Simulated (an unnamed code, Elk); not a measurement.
Density of states of SnAs

```
CELL_PARAMETERS angstrom
0.00000 2.87687 2.87687
2.87687 0.00000 2.87687
2.87687 2.87687 0.00000
ATOMIC_POSITIONS crystal
Sn 0.50000 0.50000 0.50000
As 0.00000 0.00000 0.00000
```

Structure from Materials Project entry mp-2182 (possibly hypothetical), not relaxed further.

No spin–orbit coupling, which matters for the heavy atoms here.

These are results of Elk 11.2.3 with local patches, DFT, PBE, all-electron APW+lo, Dirac cores, scalar-relativistic bands, not measurements.

Numerical set-up: a Γ-centred 9×9×9 k mesh, Fermi–Dirac smearing of 0.0272 eV, R·Kmax = 8 on the mean sphere radius, lmax = 10, no spin polarisation; the unnamed code's LAPW agrees with Elk's plain run of this crystal in finding no gap (where the two part, Elk's levels and gaps are left out).

Question: Which of the resolved shells contributes most within 0.3 eV of the Fermi level?

Answer: As p, with 28 % of all states there; Sn p follows with 15 %.

Question: Tabulate the density of states.

Answer: States per eV and cell, averaged over 0.6 eV, from -12.5 to 6.4 eV, with energies (bin centres) from the Fermi level; empty bins are left out. The partial columns, the largest 3 alone, are parts inside the muffin-tin spheres by angular momentum, or the part between the spheres (interstitial), summed over atoms of an element.
```json
{"E (eV)": "-12.3", "total": "0.41", "interstitial": "0.14", "As p": "0.00", "Sn p": "0.01"}
{"E (eV)": "-11.7", "total": "0.67", "interstitial": "0.21", "As p": "0.01", "Sn p": "0.02"}
{"E (eV)": "-11.1", "total": "1.26", "interstitial": "0.35", "As p": "0.01", "Sn p": "0.04"}
{"E (eV)": "-10.5", "total": "0.94", "interstitial": "0.24", "As p": "0.00", "Sn p": "0.02"}
{"E (eV)": "-8.2", "total": "0.24", "interstitial": "0.09", "As p": "0.03", "Sn p": "0.00"}
{"E (eV)": "-7.6", "total": "0.99", "interstitial": "0.35", "As p": "0.12", "Sn p": "0.01"}
{"E (eV)": "-7.1", "total": "1.00", "interstitial": "0.33", "As p": "0.11", "Sn p": "0.01"}
{"E (eV)": "-6.5", "total": "0.63", "interstitial": "0.19", "As p": "0.07", "Sn p": "0.01"}
{"E (eV)": "-5.9", "total": "0.31", "interstitial": "0.09", "As p": "0.04", "Sn p": "0.01"}
{"E (eV)": "-5.3", "total": "0.34", "interstitial": "0.13", "As p": "0.07", "Sn p": "0.04"}
{"E (eV)": "-4.8", "total": "0.60", "interstitial": "0.28", "As p": "0.15", "Sn p": "0.09"}
{"E (eV)": "-4.2", "total": "0.72", "interstitial": "0.34", "As p": "0.20", "Sn p": "0.12"}
{"E (eV)": "-3.6", "total": "1.00", "interstitial": "0.46", "As p": "0.31", "Sn p": "0.17"}
{"E (eV)": "-3.0", "total": "1.28", "interstitial": "0.57", "As p": "0.42", "Sn p": "0.22"}
{"E (eV)": "-2.4", "total": "1.25", "interstitial": "0.53", "As p": "0.44", "Sn p": "0.20"}
{"E (eV)": "-1.9", "total": "1.28", "interstitial": "0.52", "As p": "0.48", "Sn p": "0.18"}
{"E (eV)": "-1.3", "total": "1.27", "interstitial": "0.48", "As p": "0.51", "Sn p": "0.16"}
{"E (eV)": "-0.7", "total": "0.78", "interstitial": "0.29", "As p": "0.27", "Sn p": "0.10"}
{"E (eV)": "-0.1", "total": "0.99", "interstitial": "0.36", "As p": "0.28", "Sn p": "0.14"}
{"E (eV)": "0.5", "total": "0.99", "interstitial": "0.37", "As p": "0.25", "Sn p": "0.16"}
{"E (eV)": "1.0", "total": "0.17", "interstitial": "0.06", "As p": "0.04", "Sn p": "0.03"}
{"E (eV)": "1.6", "total": "0.34", "interstitial": "0.15", "As p": "0.03", "Sn p": "0.12"}
{"E (eV)": "2.2", "total": "1.32", "interstitial": "0.55", "As p": "0.16", "Sn p": "0.44"}
{"E (eV)": "2.8", "total": "1.22", "interstitial": "0.51", "As p": "0.18", "Sn p": "0.36"}
{"E (eV)": "3.3", "total": "1.39", "interstitial": "0.68", "As p": "0.22", "Sn p": "0.26"}
{"E (eV)": "3.9", "total": "1.21", "interstitial": "0.54", "As p": "0.24", "Sn p": "0.23"}
{"E (eV)": "4.5", "total": "1.30", "interstitial": "0.57", "As p": "0.29", "Sn p": "0.24"}
{"E (eV)": "5.1", "total": "1.42", "interstitial": "0.66", "As p": "0.32", "Sn p": "0.24"}
{"E (eV)": "5.7", "total": "1.12", "interstitial": "0.48", "As p": "0.26", "Sn p": "0.23"}
{"E (eV)": "6.2", "total": "1.41", "interstitial": "0.63", "As p": "0.29", "Sn p": "0.30"}
```

Wall-clock times with 2 atoms in the input: unnamed code, 38 s on one thread (processor not recorded). The unnamed code was a development build.
